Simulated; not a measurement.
# Calculated with an electronic-structure code: LaVSe$_{2}$O, settings compared

The input file (plane waves):

```yaml
crystal:
  lattice:
    - [5.80394088, 1.92559474, 0.0]
    - [5.80394088, -1.92559474, 0.0]
    - [0.02797928, 0.0, -8.36132416]
  atoms:
    - { symbol: La, position: [0.23032, 0.23032, 0.80207] }
    - { symbol: La, position: [0.76968, 0.76968, 0.19793] }
    - { symbol: Se, position: [0.95307, 0.95307, 0.80056] }
    - { symbol: Se, position: [0.04693, 0.04693, 0.19944] }
    - { symbol: Se, position: [0.64068, 0.64068, 0.53517] }
    - { symbol: Se, position: [0.35932, 0.35932, 0.46483] }
    - { symbol: V, position: [0.5, 0.5, 0.0] }
    - { symbol: V, position: [0.0, 0.0, 0.5] }
    - { symbol: O, position: [0.6629, 0.6629, 0.9418] }
    - { symbol: O, position: [0.3371, 0.3371, 0.0582] }
  symmetry: { tolerance: 0.0003 }
kpoints:
  mp_grid: { grid: [5, 5, 2], shift: [0, 0, 0] }
magnetization:
  spin_polarized: false
scf:
  occupations: { method: fermi_dirac }
hamiltonian:
  pseudopotentials: { kind: paw }
  xc: r2scan
basis:
  ecutwfc: 500
output:
  forces: true
  stress: true
  eigenvalues: true
```

Run with:

```bash
dft run input.yaml --threads 1 --pin off --max-ram 2560MiB --backend cpu --events-out ev --progress --plain --runs-dir out
```

Origin of the cell: a database entry, scaled a little.

The smearing width isn't typed, so it takes its default of 0.1 eV.

Output of this run (shortened):

```
Pseudopotentials: kind: paw
Pseudopotential: La, paw, valence charge 11, recommended cutoff 500 eV (meta_gga), La.paw
Pseudopotential: Se, paw, valence charge 16, recommended cutoff 500 eV (meta_gga), Se.paw
Pseudopotential: V, paw, valence charge 13, recommended cutoff 500 eV (meta_gga), V.paw
Pseudopotential: O, paw, valence charge 6, recommended cutoff 500 eV (meta_gga), O.paw
Functional definition: r2SCAN
  exchange = r2scan_x(k0 = k0, k1 = k1, a1 = a1)
  correlation = r2scan_c
Crystal: 10 atoms, lattice volume = 186.893 Å³
Basis set: ecut = 500 eV, 4711 PW (Γ), exchange–correlation on 180×180×256 points (64 copies of the dense FFT grid, shifted against one another)
Bands: 75, of which v1, the nominal top of the filled ones, is band 62 counted from 1 (61 counted from 0)
[… 15 lines left out …]
Initial density: superposition of atomic densities (neutral atoms: chi_scale 0, normalization atom), corrected by the library's trained network
Functional: x = r2scan, c = r2scan; τ floored in thin density (d = 2e-4 eV/Å³)
SCF iter   1: F=—  HF=-41428.115341 eV  Δρ=2.03e-2  dr2=9.45e-1  dr2_τ=2.18e-1
SCF iter   2: F=—  HF=-41428.383599 eV  Δρ=3.47e-2  dr2=4.53e0  dr2_τ=9.76e-2  recentre
SCF iter   3: F=—  HF=-41428.509048 eV  Δρ=5.32e-2  dr2=1.20e1  dr2_τ=1.98e-1
SCF iter   4: F=—  HF=-41428.299668 eV  Δρ=7.45e-3  dr2=1.00e-1  dr2_τ=3.23e-3
SCF iter   5: F=—  HF=-41428.290537 eV  Δρ=3.48e-3  dr2=3.76e-2  dr2_τ=2.60e-3
[… 6 lines left out …]
SCF iter  12: F=—  HF=-41428.289778 eV  Δρ=5.65e-5  dr2=1.53e-5  dr2_τ=2.38e-7
SCF iter  13: F=—  HF=-41428.289778 eV  Δρ=1.18e-5  dr2=6.20e-7  dr2_τ=1.45e-8
SCF iter  14: F=—  HF=-41428.289778 eV  Δρ=2.78e-5  dr2=2.87e-6  dr2_τ=5.62e-8  recentre
SCF iter  15: F=—  HF=-41428.289778 eV  Δρ=1.06e-5  dr2=5.05e-7  dr2_τ=7.75e-9
SCF iter  16: F=-41428.289778 eV  HF=-41428.289778 eV  Δρ=1.33e-6  dr2=3.72e-9  dr2_τ=1.50e-10
SCF 1 converged in 16 iterations: F = -41428.289778 eV  dr2 = 3.72e-9
SCF converged after 16 iterations
Free energy (F): -41428.289778 eV
Harris-Foulkes:  -41428.289778 eV  (|F-HF|=3.35e-10)
Internal energy: -41427.911522 eV  (E = F + TS)
E sigma→0 (E₀):  -41428.100650 eV
Entropy (-TS):   -0.378256 eV (-37.826 meV/atom)
Fermi energy:    12.666265 eV
--- Per-component energies (eV) ---
  E_band       = -1823.509394
  E_kinetic    = 1889.517674
  E_local      = -12890.495234  (includes V_loc(G=0)·N_el)
  E_nonlocal   = -2187.400936
  E_hartree    = 6199.880579
  E_xc         = -1062.807676
  E_vxc        = -1328.697067  (∫ρ·V_xc dr)
  E_paw        = -21138.328079  (= ΣΔE_a)
  E_vpaw       = 219.754262  (= ΣTr[D̂ρ^β])
  E_aug_tail   = 0.001587  (compensation charges beyond the density's cutoff)
  E_vtau       = 74.050998  (kinetic-family band-sum trace: ∫τ·v_τ [+ j·A + Jᵃ·Aᵃ] dr)
  E_ewald      = -12230.761937
  E_core_change = -7.517500  (= ΣΔE_core)
  E_smearing   = -0.378256  (= −TS)
  Σ components = -41428.289778   (vs F -41428.289778, Δ=0.00e0)
--- Forces (eV/Å), atoms counted from 1 ---
  atom   1  La     0.050294    -0.000000     0.455409
[… 4 lines left out …]
  atom   6  Se     0.250649     0.000000     0.001057
  atom   7  V      0.000000     0.000000     0.000000
  atom   8  V      0.000000     0.000000     0.000000
  atom   9  O     -0.641893     0.000000    -0.139843
  atom  10  O      0.641893    -0.000000     0.139843
  max |Σ_I F_I| component: 2.78e-17 eV/Å
--- Stress (GPa, compression-positive) ---
       -0.479146      -0.000000      -0.161121
       -0.000000       2.174530      -0.000000
       -0.161125      -0.000000       1.837479
  P = ⅓ Tr σ = 1.1776 GPa (11.776 kbar)
```

The same input was run again with these changes:

1. `accuracy` default → low
2. `hamiltonian.pseudopotentials` { kind: paw } → { kind: paw, source: jth }
3. `hamiltonian.pseudopotentials` { kind: paw } → { kind: nc, accuracy: standard }
4. `kpoints.mp_grid.grid` [5, 5, 2] → [2, 2, 1]; `hamiltonian.pseudopotentials` { kind: paw } → { kind: nc, accuracy: standard }; `scf.mixing.preconditioner` default → resta

```csv
run,end,SCF iterations,P (GPa),max force component (eV/Å),moment (μB),ΔE(σ→0) (meV/atom)
base,converged,16,1.18,0.642,–,0
1,converged,16,1.18,0.642,–,0.00
2,converged,21,1.69,0.625,–,–
3,converged,22,-5.05,1.820,–,–
4,converged,21,-7.03,2.245,–,–
```

Energies are compared only where functional, datasets, charge and starting cell are the same.

Not properties of the system: run 4 (too coarse or loose: `kpoints.mp_grid.grid` = [2, 2, 1]).

Caveats of the base run: no spin polarisation, so a magnetic state may lie lower; no spin-orbit coupling, though heavy elements are present; the k mesh is coarse if the cell is a metal.

Run 2: the cutoff lies below the datasets' advice.
Run 3: the cutoff lies below the datasets' advice; the norm-conserving files were made for PBE, not for this functional.
Run 4: the cutoff lies below the datasets' advice; the norm-conserving files were made for PBE, not for this functional.

The base run ran for 28 s on 1 thread of Intel(R) Xeon(R) 6975P-C (Granite Rapids) (shared host), peak memory 1.2 GiB, from the program's own first density.
